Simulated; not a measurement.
## Two inputs for Zn2In2O5

Cell: a Materials Project structure (computed, not necessarily an observed phase).

Space group P6_3mc (No. 186); a = 3.4807, c = 23.1975 Å, γ = 120.00°.

```
site  Wyckoff  site symmetry       x       y       z
 Zn1       2b            3m.  0.6667  0.3333  0.0569
 Zn3       2b            3m.  0.3333  0.6667  0.3179
 In5       2a            3m.  0.0000  0.0000  0.1871
 In7       2b            3m.  0.6667  0.3333  0.4389
  O9       2b            3m.  0.3333  0.6667  0.0347
 O11       2b            3m.  0.6667  0.3333  0.1432
 O13       2b            3m.  0.3333  0.6667  0.2327
 O15       2b            3m.  0.6667  0.3333  0.3438
 O17       2b            3m.  0.3333  0.6667  0.4429
```

One atom of each set is listed.

Reference run. Method: Kohn–Sham DFT, PBE, plane waves and PAW, scalar-relativistic, 420 eV cutoff, Γ-centred 7×7×1 k-points, Fermi–Dirac smearing 0.02 eV.

**Question.** The input is changed as follows: `hamiltonian.hubbard`: not typed → {sites: [{species: Zn, l: p, u_eff: -5.0}]}; `scf.max_iter`: not typed → 50. What happens to V_zz (10²¹ V/m²) and η?

**Answer.** 

```
site  V_zz reference  η reference  V_zz changed  η changed
 Zn1           -0.70         0.00         -0.87       0.00
 Zn3           -2.09         0.00         -2.18       0.00
 In5            9.53         0.00          9.52       0.00
 In7            1.37         0.00          2.01       0.00
  O9           -1.32         0.00         -2.06       0.00
 O11           -0.35         0.00          0.12       0.00
 O13            0.53         0.00          0.92       0.00
 O15           -0.79         0.00         -1.60       0.00
 O17           -8.16         0.00         -7.65       0.00
```

The largest change of V_zz is on O15, from -0.79 to -1.60. In per cent, |V_zz| changes by +5 to +25 on Zn, 0 to +46 on In, -6 to +101 on O (all sites that start above 0.5). V_zz changes sign on O11 (same axis). SCF iterations: 9 and 12. The changed input holds a negative U, so its numbers aren't properties of the crystal.

On the reference run: Without spin–orbit coupling (the program notes it for In) the gradients can shift by some per cent, and by up to a factor of two, as the program warns. With a gap of 0.6 eV on this mesh, small gradients can still move by 0.1 × 10²¹ V/m² or more as the k-mesh gets denser.

Cost: of two timed runs behind this (inputs of 18 atoms), the shorter took 36 s of wall time and the longer 45 s, on one thread of Arm Neoverse V1. Launch command: `dft run input.yaml --threads 1 --pin off --max-ram 2560MiB --backend cpu --events-out ev --progress --plain --runs-dir out`. The hosts were shared, so the times are rough. The program was a development build.
